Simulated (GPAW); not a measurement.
The system is RbCl.

```
Rb Cl
1.0
     3.93597    0.00000    0.00000
     0.00000    3.93597    0.00000
     0.00000    0.00000    3.93597
Rb Cl
1 1
Cartesian
  0.0000 0.0000 0.0000
  1.9680 1.9680 1.9680
```

Measurements of this composition are mostly on another form, of space group No. 225.

Base run:

```yaml
Program: GPAW 26.7.0
Functional: RPBE
Potentials_or_basis: the program's PAW data sets (release 1.2.1) made for this functional
Cutoff: 600 eV
Basis: pw
k_mesh: 7 × 7 × 7
Occupations: fermi-dirac, width 0.05 eV
Spin: no spin polarisation
```

Its results: band gap on the k mesh 5.32 eV, indirect (least direct gap 5.39 eV); pressure 2.8 GPa.

Q: The run is repeated on the same cell with these changes: functional from RPBE to revPBE. What comes out?

A: Band gap on the k mesh 5.26 eV, indirect (least direct gap 5.33 eV); pressure 2.4 GPa.

Wall time of the runs with 2 atoms in the input: revPBE band structure, 82 s; RPBE band structure, 83 s. They ran on one thread of Arm Neoverse N1. Each time covers all that its run computed. The hosts were shared with other jobs.
